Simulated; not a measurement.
Input and command of a calculation (plane waves; scalar-relativistic PAW potentials unless the input names others):

```yaml
crystal:
  lattice:
    - [-3.00799543, 3.00799543, 3.00799543]
    - [3.00799543, -3.00799543, 3.00799543]
    - [3.00799543, 3.00799543, -3.00799543]
  atoms:
    - { symbol: W, position: [0.0, 0.0, 0.0] }
basis:
  ecutwfc: 420
kpoints:
  mp_grid: { grid: [18, 18, 18] }
hamiltonian:
  xc: pbe
scf:
  occupations: { method: gaussian, width: 0.1 }
  max_iter: 75
output:
  forces: true
  eigenvalues: true
  stress: true
```

```bash
dft run input.yaml --threads 1 --pin off --max-ram 2560MiB --backend cpu --events-out ev --progress --plain --runs-dir out
```

Abridged log:
```
Basis set: ecut = 420 eV, 2123 PW (Γ), exchange–correlation on 72×72×72 points (8 copies of the dense FFT grid, shifted against one another)
Bands: 11, of which v1, the nominal top of the filled ones, is band 7 counted from 1 (6 counted from 0)
Symmetry: 48 space group operations
k-points: 195 of 5832
SCF iter   1: F=—  HF=-10374.049331 eV  |F-HF|=—  |Δ(HF+E_count)|=         —  Δρ=6.10e-3  dr2=5.11e-2  ethr=1.77e-3  ⟨swp⟩=3.8  Hψ=10656  notcnv=0
SCF iter   2: F=—  HF=-10374.040954 eV  |F-HF|=—  |Δ(HF+E_count)|=   8.38e-3  Δρ=2.13e-3  dr2=1.21e-2  ethr=3.65e-4  ⟨swp⟩=2.3  Hψ=4094  notcnv=0
SCF iter   3: F=—  HF=-10374.039565 eV  |F-HF|=—  |Δ(HF+E_count)|=   1.39e-3  Δρ=1.09e-3  dr2=3.49e-3  ethr=8.63e-5  ⟨swp⟩=2.1  Hψ=2803  notcnv=0
SCF iter   4: F=—  HF=-10374.038849 eV  |F-HF|=—  |Δ(HF+E_count)|=   7.16e-4  Δρ=2.93e-4  dr2=1.44e-4  ethr=2.49e-5  ⟨swp⟩=2.5  Hψ=3652  notcnv=0
SCF iter   5: F=—  HF=-10374.038906 eV  |F-HF|=—  |Δ(HF+E_count)|=   5.64e-5  Δρ=9.29e-5  dr2=7.92e-6  ethr=1.03e-6  ⟨swp⟩=2.8  Hψ=4219  notcnv=0
SCF iter   6: F=—  HF=-10374.038915 eV  |F-HF|=—  |Δ(HF+E_count)|=   9.31e-6  Δρ=2.20e-5  dr2=3.43e-7  ethr=5.65e-8  ⟨swp⟩=2.1  Hψ=2953  notcnv=0
SCF iter   7: F=-10374.038916 eV  HF=-10374.038916 eV  |F-HF|=2.47e-8  |Δ(HF+E_count)|=   7.66e-7  Δρ=5.09e-6  dr2=1.82e-8  ethr=7.14e-10  ⟨swp⟩=6.2  Hψ=9610  notcnv=0
SCF 1 converged in 7 iterations: F = -10374.038916 eV  dr2 = 1.82e-8
SCF converged after 7 iterations
Free energy (F): -10374.038916 eV
Harris-Foulkes:  -10374.038916 eV  (|F-HF|=2.47e-8)
Internal energy: -10373.903902 eV  (E = F + TS)
E sigma→0 (E₀):  -10373.971409 eV
Entropy (-TS):   -0.135013 eV (-135.013 meV/atom)
Fermi energy:    -0.385230 eV
--- Forces (eV/Å), atoms counted from 1 ---
  atom   1  W      0.00000000     0.00000000     0.00000000
--- Stress (GPa, compression-positive) ---
       -1.970049       0.000000       0.000000
        0.000000      -1.970049       0.000000
        0.000000       0.000000      -1.970049
  P = ⅓ Tr σ = -1.9700 GPa (-19.700 kbar)
```

Task: The run was meant for a cell not far from equilibrium. What is wrong with this input?

Result: The fault is a lattice typed in bohr (lattice vectors times 1.890). Setting it back cures it. The run converged all the same, with an energy at zero smearing 10.8 eV/atom above the reference's, pressure -1.97 GPa, largest force 0.000 eV/Å, no gap on the mesh, so convergence alone doesn't show that an input is right. A reference run of the cell with lattice vectors -1.5918 1.5918 1.5918; 1.5918 -1.5918 1.5918; 1.5918 1.5918 -1.5918 Å and the atoms in their places converged, and the end of its own relaxation has pressure 0.01 GPa, largest force 0.000 eV/Å, no gap on the mesh.

Time: 11 s on 1 thread of Arm Neoverse V1 (shared host), peak memory 0.49 GiB.